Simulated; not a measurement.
The system is In2Au.

```xyz
3
Lattice="0.0000 3.2510 3.2510 3.2510 0.0000 3.2510 3.2510 3.2510 0.0000" Properties=species:S:1:pos:R:3 pbc="T T T"
Au    0.0000    0.0000    0.0000
In    4.8765    4.8765    4.8765
In    1.6255    1.6255    1.6255
```

Base run:

```yaml
Program: an electronic-structure code
Functional: RPBE
Potentials_or_basis: built-in PAW
Cutoff: "420 eV (not typed: the program's choice for these potentials)"
k_mesh: 7 × 7 × 7
Occupations: fermi-dirac, width 0.05 eV
Spin: no spin polarisation
```

Its results: band gap on the k mesh none (metal or under the smearing width); pressure 8.3 GPa.

The run is repeated on the same cell with these changes: functional from RPBE to PBEsol. What comes out?

Band gap on the k mesh none (metal or under the smearing width); pressure 1.5 GPa.

PBEsol binds more tightly than RPBE, so the same cell stands under less pressure.

Caveats: spin-orbit coupling is left out, which moves the levels of the heavy elements; the PAW data sets come from PBE, with cores solved anew for the run's functional, which leaves a small shift of forces and pressure.

Wall time of the runs with 3 atoms in the input: PBEsol band structure, 2.3 s; RPBE band structure, 2.7 s. They ran on 2 threads of Intel Xeon 6975P-C (Granite Rapids). The times give a sense of scale, and aren't a controlled comparison. The hosts were shared with other jobs. The program was a development build.
